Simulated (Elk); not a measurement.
KBr:

```
Br K
1.0
     0.00000    3.30000    3.30000
     3.30000    0.00000    3.30000
     3.30000    3.30000    0.00000
Br K
1 1
Direct
  0.50000 0.50000 0.50000
  0.00000 0.00000 0.00000
```

Base run:

| Item | Value |
| --- | --- |
| Program | Elk 11.2.3 (patched build) |
| Functional | PBE |
| Potentials or basis | APW+lo converged |
| rgkmax | 10 |
| k mesh | 7 × 7 × 7 |
| Occupations | fermi-dirac, width 0.05 eV |
| Spin | no spin polarisation |

Its results: band gap on the k mesh 4.44 eV, direct.

Q: The run is repeated on the same cell with these changes: functional from PBE to PBEsol. What comes out?

A: Band gap on the k mesh 4.28 eV, direct.

Caveats: an odd mesh through Γ misses points on the zone boundary, where band edges often lie.

Not every run made on this cell is shown here.

Wall-clock times with 2 atoms in the input: PBEsol single point, 55 s on 4 threads of Arm Neoverse V1; PBE single point, 1.7 min on 4 threads of Arm Neoverse N1. This isn't a like-for-like benchmark. The hosts were shared, so the times are rough.
